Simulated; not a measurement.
# YAu: a vibration from a frozen displacement

These are results of an electronic-structure code, DFT r2SCAN, scalar-relativistic, plane waves, PAW, not measurements. The runs took a 500 eV cutoff, a Γ-centred 14×14×14 mesh and Gaussian smearing (0.15 eV). Spin–orbit coupling is left out, which matters for the heavy elements here. No spin polarisation. Energies are free energies at this smearing, counted from the undisturbed cell; pressure is positive in compression.

Reference structure (as given, not relaxed at this level; it stands at 2.3 GPa, and it needn't be the usual structure):

```yaml
crystal:
  lattice:
    - [3.55900, 0.00000, 0.00000]
    - [0.00000, 3.55900, 0.00000]
    - [0.00000, 0.00000, 3.55900]
  atoms:
    - { symbol: Y, position: [0.50000, 0.50000, 0.50000] }
    - { symbol: Au, position: [0.00000, 0.00000, 0.00000] }
```

Every Au atom is moved by x along the Cartesian unit vector (-0.577, -0.577, -0.577); the cell and all other atoms stay fixed. The cell's volume is 45.08 Å³; the moved atoms weigh 196.967 u together and the others 88.906 u. Some rows repeat others by symmetry and weren't run.

| x (Å) | ΔE (meV/cell) | total force on the moved atoms along the move (eV/Å) | pressure (GPa) |
| --- | --- | --- | --- |
| -0.1000 | 12.93 | 0.2624 | 2.5209 |
| -0.0875 | 9.87 | 0.2281 | 2.4622 |
| -0.0750 | 7.23 | 0.1943 | 2.4114 |
| -0.0625 | 5.01 | 0.1611 | 2.3684 |
| -0.0500 | 3.20 | 0.1283 | 2.3333 |
| -0.0375 | 1.80 | 0.0960 | 2.3060 |
| -0.0250 | 0.80 | 0.0639 | 2.2866 |
| -0.0125 | 0.20 | 0.0319 | 2.2749 |
| 0.0000 | 0.00 | 0.0000 | 2.2710 |
| 0.0125 | 0.20 | -0.0319 | 2.2749 |
| 0.0250 | 0.80 | -0.0639 | 2.2866 |
| 0.0375 | 1.80 | -0.0960 | 2.3060 |
| 0.0500 | 3.20 | -0.1283 | 2.3333 |
| 0.0625 | 5.01 | -0.1611 | 2.3684 |
| 0.0750 | 7.23 | -0.1943 | 2.4114 |
| 0.0875 | 9.87 | -0.2281 | 2.4622 |
| 0.1000 | 12.93 | -0.2624 | 2.5209 |

Q: What frequency belongs to this motion?

A: The force constant is k = −dF/dx = 2.550 eV/Å², from the parabola through x = -0.0125, 0 and 0.0125. In every cell the moved atoms swing against the rest, so the mass is μ = m₁m₂/(m₁ + m₂) = 61.256 u, and ν̃ = 521.5 cm⁻¹ × √(|k|/μ) = 106 cm⁻¹, at this cell's pressure of 2.3 GPa. To first order in x, and within 1 %, the force on every atom lies along the move and, within each of the two groups, in proportion to the atom's mass, so this is itself a mode at the zone centre of this cell.

Q: How far does the harmonic law reach?

A: At x = -0.100 Å, kx²/2 = 12.75 meV against the computed 12.93 meV (+1.5 %): the well is still close to harmonic there.

In a metal these slopes depend on the k mesh and the smearing.

Timing: 9 of the runs behind this (r2SCAN single point; inputs of 2 atoms) took 14 to 52 s of wall time each (median 42 s), on one thread of Arm Neoverse V2. Launch command: `dft run input.yaml --threads 1 --pin off --max-ram 2560MiB --backend cpu --events-out ev --progress --plain --runs-dir out`. The hosts were shared, so the times are rough. The program was a development build.
